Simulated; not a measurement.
Crystal: NbB2.

```
Nb B
1.0
     3.08600    0.00000    0.00000
    -1.54300    2.67255    0.00000
     0.00000    0.00000    3.30600
Nb B
1 2
Direct
  0.00000 0.00000 0.00000
  0.66667 0.33333 0.50000
  0.33333 0.66667 0.50000
```

Below is the output of the program for this cell. Logs are shortened: lines on timing, memory, paths and dates and some standing lists are left out, and cuts for length are marked.

```text
Warning: RAYON_NUM_THREADS=2 ignored (pool sized by the plan → 2); use --threads N
Engine: dft, x86_64-unknown-linux-gnu
Pseudopotentials: kind: paw
Pseudopotential: Nb, paw, valence charge 13, recommended cutoff 420 eV (normal), Nb.paw
Pseudopotential: B, paw, valence charge 3, recommended cutoff 420 eV (normal), B.paw
Functional definition: PBE
  parameter kappa = 0.804
  parameter beta = 0.06672455060314922
  exchange = pbe_x(kappa = kappa, mu = beta*pi^2/3)
  correlation = pbe_c(beta = beta)
Crystal: 3 atoms, lattice volume = 27.266 Å³
Basis set: ecut = 420 eV, 551 PW (Γ), exchange–correlation on 48×48×48 points (8 copies of the dense FFT grid, shifted against one another)
Bands: 14, of which v1, the nominal top of the filled ones, is band 10 counted from 1 (9 counted from 0)
Symmetry: 24 space group operations
Space group: P6/mmm (ITA 191), of the structure as read, at distance tolerance 3.0e-5 Å
k-points: 70 of 800
Non-local potential: Nb, projectors of the file, l = 0: 3, l = 1: 2, l = 2: 2, l = 3: 1
Non-local potential: B, projectors of the file, l = 0: 2, l = 1: 2, l = 2: 1
PAW form: soft (Blöchl's): semilocal exchange-correlation on the pseudo side does not see the compensation charge
PAW one-centre angular grid: Nb, 590 points (default); XC on 64 Gauss nodes
PAW one-centre angular grid: B, 110 points (default); XC on 64 Gauss nodes
Initial density: superposition of atomic densities (neutral atoms: chi_scale 0, normalization atom), corrected by the library's trained network
Initial wavefunctions: pseudopotential atomic-orbital guess
Functional: x = pbe(κ = 0.804, μ = 0.2195149727645171), c = pbe(β = 0.06672455060314922)
SCF iter   1: F=—  HF=-4866.291437 eV  |F-HF|=—  |Δ(HF+E_count)|=         —  Δρ=1.17e-3  dr2=1.66e-4  ethr=1.77e-3  ⟨swp⟩=6.0  Hψ=5302  notcnv=0
preconditioner: auto → none  [metal: Δε(μ)=0.017 eV  Ē_g=9.455 eV  σ=0.029 eV  W_gap=0.31  n_scr=8 (ndim 8)  ℏωp=23.6 eV  f_vac=0.000  D(μ)=3.07/eV (n_scr^D=52)  sad-step TF]
SCF iter   2: F=—  HF=-4866.291335 eV  |F-HF|=—  |Δ(HF+E_count)|=   1.02e-4  Δρ=6.92e-4  dr2=7.75e-5  ethr=8.76e-7  ⟨swp⟩=2.3  Hψ=2074  notcnv=0  defer=2
SCF iter   3: F=—  HF=-4866.291368 eV  |F-HF|=—  |Δ(HF+E_count)|=   3.37e-5  Δρ=2.75e-4  dr2=1.62e-5  ethr=4.08e-7  ⟨swp⟩=2.0  Hψ=1496  notcnv=0  defer=2
SCF iter   4: F=—  HF=-4866.291362 eV  |F-HF|=—  |Δ(HF+E_count)|=   6.06e-6  Δρ=1.02e-4  dr2=1.80e-6  ethr=8.54e-8  ⟨swp⟩=2.9  Hψ=1603  notcnv=0  defer=2
iter 5 did not close the SCF: its close was put off for the readings that it lacked (scf_convergence_deferred on its scf_iter line)
SCF iter   5: F=-4866.291362 eV  HF=-4866.291362 eV  |F-HF|=1.70e-8  |Δ(HF+E_count)|=   4.26e-7  Δρ=1.34e-5  dr2=3.24e-8  ethr=9.46e-9  ⟨swp⟩=2.0  Hψ=1601  notcnv=0  defer=2
SCF iter   6: F=-4866.291362 eV  HF=-4866.291362 eV  |F-HF|=3.56e-9  |Δ(HF+E_count)|=  1.44e-10  Δρ=5.93e-6  dr2=4.97e-9  ethr=1.70e-10  ⟨swp⟩=6.4  Hψ=5467  notcnv=0
SCF 1 converged in 6 iterations: F = -4866.291362 eV  dr2 = 4.97e-9
  greatest PAW one-centre occupation: 0.998 electrons in one spin orbital (limit 2), on the Nb atom at site 0 (counted from 0), in its partial waves of l = 0
SCF converged after 6 iterations
Free energy (F): -4866.291362 eV
Harris-Foulkes:  -4866.291362 eV  (|F-HF|=3.56e-9)
Internal energy: -4866.290042 eV  (E = F + TS)
E sigma→0 (E₀):  -4866.290702 eV
Entropy (-TS):   -0.001319 eV (-0.440 meV/atom)
Fermi energy:    18.701289 eV
--- Per-component energies (eV) ---
  E_band       = -14.177424
  E_kinetic    = 499.193945
  E_local      = -698.539057  (includes V_loc(G=0)·N_el)
  E_nonlocal   = 140.609437
  E_hartree    = 225.455033
  E_xc         = -243.206108
  E_vxc        = -293.860499  (∫ρ·V_xc dr)
  E_paw        = -3230.397281  (= ΣΔE_a)
  E_vpaw       = -112.489740  (= ΣTr[D̂ρ^β])
  E_aug_tail   = 0.000005  (compensation charges beyond the density's cutoff)
  E_ewald      = -1559.406015
  E_smearing   = -0.001319  (= −TS)
  E_closure    = -0.000000  (closes the sum)
  Σ components = -4866.291362   (vs F -4866.291362, Δ=0.00e0)
--- Forces (eV/Å), atoms counted from 1 ---
  atom   1  Nb    -0.00000000    -0.00000000     0.00000000
  atom   2  B      0.00000000     0.00000000     0.00000000
  atom   3  B      0.00000000    -0.00000000    -0.00000000
  max |Σ_I F_I| component: 3.70e-17 eV/Å
--- Stress (GPa, compression-positive) ---
        6.723797      -0.000000      -0.000000
       -0.000000       6.723797      -0.000000
       -0.000000      -0.000000       5.550593
  P = ⅓ Tr σ = 6.3327 GPa (63.327 kbar)
--- Band table (eV; the first three rows and the last of 70) ---
  k-point 0: bands = ["-36.9915", "-13.1902", "-12.7192", "-12.7192", "4.3830", "14.4058", "14.4058", "14.4208", "15.5711", "20.0312", "20.0312", "21.9110", "21.9110", "23.0934"]
  k-point 1: bands = ["-36.9880", "-13.2469", "-12.7148", "-12.7148", "4.6358", "13.5267", "14.5822", "14.5822", "16.3527", "19.1965", "19.1965", "21.3724", "21.3724", "23.1584"]
  k-point 2: bands = ["-36.9795", "-13.3812", "-12.7040", "-12.7040", "5.3236", "12.1212", "15.1049", "15.1049", "17.5602", "18.0354", "18.0354", "20.1020", "20.1020", "23.1141"]
  k-point 69: bands = ["-36.8643", "-13.3584", "-13.2716", "-13.1289", "8.0736", "9.0334", "12.5547", "14.2962", "14.4276", "20.9745", "23.0769", "23.1862", "23.7171", "24.5890"]
```

**Question.** Write the input and the command behind it.

**Answer.** Single point with PBE, no spin polarisation. The files as run (others can give the same):

input.yaml
```yaml
crystal:
  lattice:
    - [3.086, 0.0, 0.0]
    - [-1.543, 2.6725543961, 0.0]
    - [0.0, 0.0, 3.306]
  atoms:
    - { symbol: Nb, position: [0.0, 0.0, 0.0] }
    - { symbol: B, position: [0.6666666667, 0.3333333333, 0.5] }
    - { symbol: B, position: [0.3333333333, 0.6666666667, 0.5] }
hamiltonian:
  xc: pbe
  pseudopotentials: { kind: paw }
kpoints:
  mp_grid: { grid: [10, 10, 8] }
scf:
  occupations: { method: gaussian, width: 0.029 }
output:
  forces: true
  stress: true
  eigenvalues: true
  write_density: true
  write_potential: true
  elf: true
  volumetric_format: npy
```

Potentials or basis: built-in PAW.
Run with:
```bash
$ dft run input.yaml --threads 2 --pin off --max-ram 5632MiB --backend cpu --events-out ev --progress --plain --runs-dir out
```

Timing: the PBE single point behind this (3 atoms in its input) needed 0.43 s (wall time) on 2 threads of AMD EPYC 9R45 (Zen 5), with a peak memory of 0.36 GiB. The host was shared, so the time is rough. The program was a development build.
